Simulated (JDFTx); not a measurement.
# BeSe (F-43m) in JDFTx: reference runs

Reference runs on BeSe: the cell as given and a disturbed copy.

Program: JDFTx 1.7.0 (patched build). These are calculated values, not measurements. Logs are shortened: lines on timing, memory, paths and dates and some standing lists are left out, and cuts for length are marked. The log counts tension as positive stress, the text compression.

### 1 The crystal as given

Symmetry: F-43m, No. 216, cubic system. Conventional cell: a = 5.070 Å, b = 5.070 Å, c = 5.070 Å, α = 90.00°, β = 90.00°, γ = 90.00°. Se (site symmetry -43m) is surrounded by 4 Be at 2.20 Å. Be (site symmetry -43m) has 4 Se at 2.20 Å as nearest neighbours.

### 2 Single point, PBE

BeSe.in reads:

```
lattice \
    0.0000000000     4.7904557259     4.7904557259 \
    4.7904557259     0.0000000000     4.7904557259 \
    4.7904557259     4.7904557259     0.0000000000
coords-type Lattice
ion Se     0.7500000000     0.7500000000     0.7500000000 1
ion Be     0.0000000000     0.0000000000     0.0000000000 1

ion-species pseudo/Se.upf
ion-species pseudo/Be.upf
elec-cutoff 44 352
elec-ex-corr gga-PBE
kpoint-folding 9 9 9
elec-smearing Fermi 0.0018374661
elec-n-bands 16
electronic-SCF nIterations 100 energyDiffThreshold 1e-09
electronic-minimize nIterations 30 energyDiffThreshold 1e-7
converge-empty-states yes
forces-output-coords Cartesian

dump-name run.$VAR
dump End Ecomponents EigStats BandEigs Kpoints Forces Stress
```

Potentials or basis: PseudoDojo-SR-PBE-0.5-standard.

Started as:

```console
$ jdftx -c 1 -i BeSe.in -o BeSe.out
```

The log of the run:

```text
*************** JDFTx 1.7.0 (patched build) ***************

Input parsed successfully to the following command list (including defaults):
[... the input with its defaults ...]

---------- Setting up symmetries ----------

Found 48 point-group symmetries of the bravais lattice
Found 24 space-group symmetries with basis
Applied RMS atom displacement 0 bohrs to make symmetries exact.

---------- Initializing the Grid ----------
R =
[            0      4.79046      4.79046  ]
[      4.79046            0      4.79046  ]
[      4.79046      4.79046            0  ]
unit cell volume = 219.867
G =
[  -0.655802   0.655802   0.655802  ]
[   0.655802  -0.655802   0.655802  ]
[   0.655802   0.655802  -0.655802  ]
Minimum fftbox size, Smin = [  60  60  60  ]
Chosen fftbox size, S = [  60  60  60  ]

---------- Initializing tighter grid for wavefunction operations ----------
R =
[            0      4.79046      4.79046  ]
[      4.79046            0      4.79046  ]
[      4.79046      4.79046            0  ]
unit cell volume = 219.867
G =
[  -0.655802   0.655802   0.655802  ]
[   0.655802  -0.655802   0.655802  ]
[   0.655802   0.655802  -0.655802  ]
Minimum fftbox size, Smin = [  44  44  44  ]
Chosen fftbox size, S = [  48  48  48  ]

---------- Exchange Correlation functional ----------
Initalized PBE GGA exchange.
Initalized PBE GGA correlation.

---------- Setting up pseudopotentials ----------
Width of ionic core gaussian charges (only for fluid interactions / plotting) set to 0

Reading pseudopotential file 'pseudo/Se.upf':
  'Se' pseudopotential, 'PBE' functional
  Generated using ONCVPSP code by D. R. Hamann
  16 valence electrons, 3 orbitals, 6 projectors, 1001 radial grid points, with lMax = 2
    3D    l: 2   occupation: 10.0   eigenvalue: -1.952304
    4S    l: 0   occupation:  2.0   eigenvalue: -0.635300
    4P    l: 1   occupation:  4.0   eigenvalue: -0.239292
  Core radius for overlap checks: 1.83 bohrs.

Reading pseudopotential file 'pseudo/Be.upf':
  'Be' pseudopotential, 'PBE' functional
  Generated using ONCVPSP code by D. R. Hamann
  4 valence electrons, 2 orbitals, 4 projectors, 1001 radial grid points, with lMax = 1
    1S    l: 0   occupation:  2.0   eigenvalue: -3.903257
    2S    l: 0   occupation:  2.0   eigenvalue: -0.206153
  Core radius for overlap checks: 1.30 bohrs.

Initialized 2 species with 2 total atoms.

Folded 1 k-points by 9x9x9 to 729 k-points.

---------- Setting up k-points, bands, fillings ----------
Adding inversion symmetry to k-mesh for non-inversion-symmetric unit cell.
Reduced to 35 k-points under symmetry.
Computing the number of bands and number of electrons
Calculating initial fillings.
nElectrons:  20.000000   nBands: 16   nStates: 35

----- Setting up reduced wavefunction bases (one per k-point) -----
average nbasis = 3064.468 , ideal nbasis = 3065.021

---------- Setting up ewald sum ----------
Optimum gaussian width for ewald sums = 2.175742 bohr.
Real space sum over 1331 unit cells with max indices [  5  5  5  ]
Reciprocal space sum over 2197 terms with max indices [  6  6  6  ]

---------- Allocating electronic variables ----------
Initializing wave functions:  linear combination of atomic orbitals
Note: number of bands (16) exceeds available atomic orbitals (11)
Se pseudo-atom occupations:   s ( 2 )  p ( 4 )  d ( 10 )
Be pseudo-atom occupations:   s ( 2 2 )
	FillingsUpdate:  mu: +0.407445149  nElectrons: 20.000000
LCAOMinimize: Iter:   0  F: -125.2174868294048622  |grad|_K:  1.892e-03  alpha:  1.000e+00
	FillingsUpdate:  mu: +0.385752821  nElectrons: 20.000000
LCAOMinimize: Iter:   1  F: -125.2285095421102312  |grad|_K:  6.869e-05  alpha:  6.718e-01  linmin:  8.698e-03  cgtest: -4.281e-02
	FillingsUpdate:  mu: +0.385985528  nElectrons: 20.000000
LCAOMinimize: Iter:   2  F: -125.2285288333915787  |grad|_K:  3.794e-06  alpha:  9.144e-01  linmin: -6.122e-03  cgtest:  1.303e-01
LCAOMinimize: Encountered beta<0, resetting CG.
	FillingsUpdate:  mu: +0.386028611  nElectrons: 20.000000
LCAOMinimize: Iter:   3  F: -125.2285288777591319  |grad|_K:  4.436e-07  alpha:  6.880e-01  linmin: -5.524e-05  cgtest:  4.545e-04
	FillingsUpdate:  mu: +0.386026858  nElectrons: 20.000000
LCAOMinimize: Iter:   4  F: -125.2285288786121527  |grad|_K:  1.103e-08  alpha:  9.692e-01  linmin:  8.889e-04  cgtest: -8.900e-03
LCAOMinimize: Converged (|Delta F|<1.000000e-06 for 2 iters).

-------- Electronic minimization -----------
Will mix electronic density at each iteration.
	FillingsUpdate:  mu: +0.386026858  nElectrons: 20.000000
	FillingsUpdate:  mu: +0.347773777  nElectrons: 20.000000
SCF: Cycle:  0   F: -125.342296903132322   dF: -1.138e-01   |Residual|: 1.653e-01   |deigs|: 3.013e-01
	FillingsUpdate:  mu: +0.342822096  nElectrons: 20.000000
SCF: Cycle:  1   F: -125.376306776981551   dF: -3.401e-02   |Residual|: 5.948e-02   |deigs|: 4.047e-02
	FillingsUpdate:  mu: +0.342696564  nElectrons: 20.000000
SCF: Cycle:  2   F: -125.380110685469816   dF: -3.804e-03   |Residual|: 1.356e-02   |deigs|: 1.721e-02
	FillingsUpdate:  mu: +0.345486281  nElectrons: 20.000000
SCF: Cycle:  3   F: -125.380200651566796   dF: -8.997e-05   |Residual|: 2.590e-03   |deigs|: 5.757e-03
	FillingsUpdate:  mu: +0.345944637  nElectrons: 20.000000
SCF: Cycle:  4   F: -125.380203610658597   dF: -2.959e-06   |Residual|: 1.215e-03   |deigs|: 6.808e-04
	FillingsUpdate:  mu: +0.346123605  nElectrons: 20.000000
SCF: Cycle:  5   F: -125.380204333030321   dF: -7.224e-07   |Residual|: 1.780e-04   |deigs|: 1.564e-04
	FillingsUpdate:  mu: +0.346159350  nElectrons: 20.000000
SCF: Cycle:  6   F: -125.380204399754362   dF: -6.672e-08   |Residual|: 8.788e-05   |deigs|: 5.717e-05
	FillingsUpdate:  mu: +0.346161837  nElectrons: 20.000000
SCF: Cycle:  7   F: -125.380204417042137   dF: -1.729e-08   |Residual|: 1.403e-05   |deigs|: 1.241e-05
	FillingsUpdate:  mu: +0.346164570  nElectrons: 20.000000
SCF: Cycle:  8   F: -125.380204422569676   dF: -5.528e-09   |Residual|: 7.879e-06   |deigs|: 5.312e-05
	FillingsUpdate:  mu: +0.346163251  nElectrons: 20.000000
SCF: Cycle:  9   F: -125.380204424105543   dF: -1.536e-09   |Residual|: 2.585e-06   |deigs|: 7.975e-05
	FillingsUpdate:  mu: +0.346163846  nElectrons: 20.000000
SCF: Cycle: 10   F: -125.380204424791202   dF: -6.857e-10   |Residual|: 8.482e-07   |deigs|: 6.967e-05
	FillingsUpdate:  mu: +0.346163950  nElectrons: 20.000000
SCF: Cycle: 11   F: -125.380204424926632   dF: -1.354e-10   |Residual|: 2.909e-07   |deigs|: 4.178e-05
SCF: Converged (|Delta E|<1.000000e-09 for 2 iters).

Setting wave functions to eigenvectors of Hamiltonian
Converging empty states (this may take a while): |deigs|: 1.081e-03

# Stress tensor in Cartesian coordinates [Eh/a0^3]:
[ -0.000187235            0            0  ]
[            0 -0.000187235            0  ]
[            0            0 -0.000187235  ]

# Ionic positions in lattice coordinates:
ion Se   0.750000000000000   0.750000000000000   0.750000000000000 1
ion Be   0.000000000000000   0.000000000000000   0.000000000000000 1

# Forces in Cartesian coordinates:
force Se  -0.000000000000000  -0.000000000000000   0.000000000000000 1
force Be  -0.000000000000000  -0.000000000000000   0.000000000000000 1

# Energy components:
   Eewald =      -70.4385117800540144
       EH =       38.1711294478043897
     Eloc =     -101.4873174098343043
      Enl =      -61.9025256755799802
      Exc =      -26.6866635334968123
 Exc_core =        9.8683996292813330
       KE =       87.0952848969527338
-------------------------------------
     Etot =     -125.3802044249266316
       TS =        0.0000000000000056
-------------------------------------
        F =     -125.3802044249266316

IonicMinimize: Iter:   0  F: -125.380204424926632  |grad|_K:        nan
IonicMinimize: None of the convergence criteria satisfied after 0 iterations.

#--- Lowdin population analysis ---
# oxidation-state Se -1.022
# oxidation-state Be +1.357

Dumping 'run.eigStats' ...
	eMin: -3.360094 at state 0 ( [ +0.000000 +0.000000 +0.000000 ] spin 0 )
	HOMO: +0.298878 at state 0 ( [ +0.000000 +0.000000 +0.000000 ] spin 0 )
	mu  : +0.346164
	LUMO: +0.395144 at state 23 ( [ +0.000000 +0.444444 +0.444444 ] spin 0 )
	eMax: +0.874329 at state 23 ( [ +0.000000 +0.444444 +0.444444 ] spin 0 )
	HOMO-LUMO gap: +0.096266
	Optical gap  : +0.172625 at state 0 ( [ +0.000000 +0.000000 +0.000000 ] spin 0 )
Done!
[note: the Lowdin charges miss the electrons that lie outside the files' atomic orbitals]
[note: mu as printed may lie anywhere between the filled and the empty levels]
```

Run time: 2.1 min. Hardware: 1 thread of Arm Neoverse V1, shared host; peak memory 0.13 GiB.

Results:

```
Free energy            : -3411.7692 eV
Pressure               : 5.5 GPa
Band gap on the k mesh : 2.62 eV, indirect (least direct gap 4.70 eV)
```

Levels at points of the mesh, in eV from the valence-band top:
```csv
k point,band 6,band 7,band 8,band 9,band 10,band 11,band 12,band 13,band 14,band 15
"(0.00, 0.00, 0.00)",-46.84,-14.09,0.00,0.00,0.00,4.70,5.02,5.02,5.02,12.32
```

Caveat: an odd mesh through Γ misses points on the zone boundary, where band edges often lie. Expect the measured gap to be larger: semilocal functionals such as PBE lack the derivative discontinuity.

### 3 Single point, PBE (atoms moved at random, drawn with an rms of 0.05 Å)

BeSe.in: that of step 2 with these lines changed.

```diff
@@ -5,4 +5,4 @@
 coords-type Lattice
-ion Se     0.7500000000     0.7500000000     0.7500000000 1
-ion Be     0.0000000000     0.0000000000     0.0000000000 1
+ion Se     0.7471330000     0.7640250000     0.7361420000 1
+ion Be     0.0007970000    -0.0062730000    -0.0013930000 1
```

Potentials or basis: PseudoDojo-SR-PBE-0.5-standard.

Started as:

```console
$ jdftx -c 1 -i BeSe.in -o BeSe.out
```

Wall time 22 min (1 thread of Arm Neoverse V1, shared host); peak memory 0.77 GiB.

Results (log left out):

```yaml
Free_energy: -3411.7535 eV
Pressure: 5.7 GPa
Largest_force: 0.491 eV/Å
Band_gap_on_the_k_mesh: 2.39 eV, indirect (least direct gap 4.46 eV)
```

Forces on the atoms (eV/Å):
```
Se  -0.123  0.330 -0.342
Be   0.123 -0.330  0.342
```

Stress tensor (GPa, compression positive):
```
 5.70  1.14 -1.10
 1.14  5.65  0.41
-1.10  0.41  5.64
```

Levels at points of the mesh, in eV from the valence-band top:
```csv
k point,band 6,band 7,band 8,band 9,band 10,band 11,band 12,band 13,band 14,band 15
"(0.00, 0.00, 0.00)",-47.06,-14.32,-0.40,-0.29,0.00,4.46,4.70,4.83,4.90,12.08
```

Caveat: an odd mesh through Γ misses points on the zone boundary, where band edges often lie.
